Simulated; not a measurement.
**Th2RhSi3 (Th2Si3Rh-type): zero-pressure volume and bulk modulus with PBEsol**

An exercise on one series of results from a longer session: the logs are not shown, and one member is left open.

Computed with an electronic-structure code (DFT PBEsol, scalar-relativistic, plane waves, PAW, unless a step's input says otherwise).

13 further runs of the same task are left out: 13 set aside as unsound or not needed.

## Starting point

It takes space group Imm2 (No. 44, orthorhombic). Conventional cell: a = 4.081 Å, b = 4.246 Å, c = 14.270 Å, α = 90.00°, β = 90.00°, γ = 90.00°. Rh (site symmetry mm2) has 3 Si at 2.36 to 2.41 Å as nearest neighbours. Around Si (site symmetry mm2) lie 1 Si at 2.38 Å and 2 Rh at 2.41 Å and 6 Th at 3.15 to 3.18 Å. Si (site symmetry mm2) is surrounded by 1 Rh at 2.36 Å and 2 Si at 2.39 Å and 6 Th at 3.15 to 3.22 Å. Around Si (site symmetry mm2) lie 3 Si at 2.38 to 2.39 Å and 6 Th at 3.17 Å. Around Th (site symmetry mm2) lie 8 Si at 3.15 to 3.17 Å and 4 Rh at 3.20 Å. Th (site symmetry mm2) is surrounded by 2 Rh at 3.11 Å and 10 Si at 3.17 to 3.22 Å.

Structure file:

```
CELL_PARAMETERS angstrom
-2.04057 2.12307 7.13486
2.04057 -2.12307 7.13486
2.04057 2.12307 -7.13486
ATOMIC_POSITIONS crystal
Rh 0.16458 0.66458 0.50000
Si 0.58460 0.58460 0.00000
Si 0.33024 0.83024 0.50000
Si 0.41790 0.41790 0.00000
Th 0.75263 0.25263 0.50000
Th 0.00005 0.00005 0.00000
```

An earlier run at PBE left this cell at 20.607 Å³/atom and 0.01 GPa (8×8×8 mesh), no gap.

The first run:

input.yaml reads:

```yaml
crystal:
  lattice:
    - [-2.0405722481, 2.1230663998, 7.1348610977]
    - [2.0405722481, -2.1230663998, 7.1348610977]
    - [2.0405722481, 2.1230663998, -7.1348610977]
  atoms:
    - { symbol: Rh, position: [0.1645823626, 0.6645823626, 0.5] }
    - { symbol: Si, position: [0.5845971969, 0.5845971969, 0.0] }
    - { symbol: Si, position: [0.3302393516, 0.8302393516, 0.5] }
    - { symbol: Si, position: [0.4178952474, 0.4178952474, 0.0] }
    - { symbol: Th, position: [0.7526326936, 0.2526326936, 0.5] }
    - { symbol: Th, position: [5.2158e-05, 5.2158e-05, 0.0] }
basis:
  ecutwfc: 420
  ecutrho_ratio: 4
kpoints:
  mp_grid: { grid: [8, 8, 8] }
hamiltonian:
  xc: pbesol
scf:
  occupations: { method: gaussian, width: 0.05 }
output:
  forces: true
  stress: true
  eigenvalues: true
relax:
  f_tol: 0.02
  max_steps: 40
  cell: { stress_tol: 0.2, fix: [volume] }
```

The run is started by

```bash
dft run input.yaml --threads 8 --pin off --max-ram 12288MiB --backend cpu --events-out ev --progress --plain --runs-dir out
```

Steps of the session up to this table: At the given cell; Stepping to 20.105 Å³/atom; Stepping to 20.026 Å³/atom; Volume × 0.98 of the new zero; Volume × 1.02 of the new zero; Volume × 1.04 of the new zero; Volume × 1.06 of the new zero.

One of the session's tables, all rows but one given; the rest of the session is left out.

It belongs to the step «Energy and pressure against volume». 

```
volume (Å³/atom)  energy (meV/atom)  pressure (GPa)
          19.625               3.53            2.86
          20.026               0.00            0.00
          20.426                  ?               ?
          20.827              12.63           -4.90
          21.227              27.49           -6.97
```

**Question.** Estimate the row for volume (Å³/atom) = 20.426.

Worked estimate for «energy (meV/atom)». A straight line through the neighbours (20.026, 0.00) and (20.827, 12.63) gives 0.00 + (12.63 − 0.00) × (20.426 − 20.026) / (20.827 − 20.026) = 6.31; a parabola fitted to 4 rows on both sides gives 3.24.

**Answer.** energy (meV/atom): 3.26; pressure (GPa): -2.58. In «energy (meV/atom)» the line misses by +3.05 and the parabola by -0.02.

Wall time of the runs with 6 atoms in the input, where recorded: PBE fixed-volume relaxation, 10 s; PBEsol fixed-volume relaxation (7 runs), 15 to 32 s each. They ran on 8 threads of Arm Neoverse V2. This isn't a like-for-like benchmark. The hosts were shared, and the program was a development build.
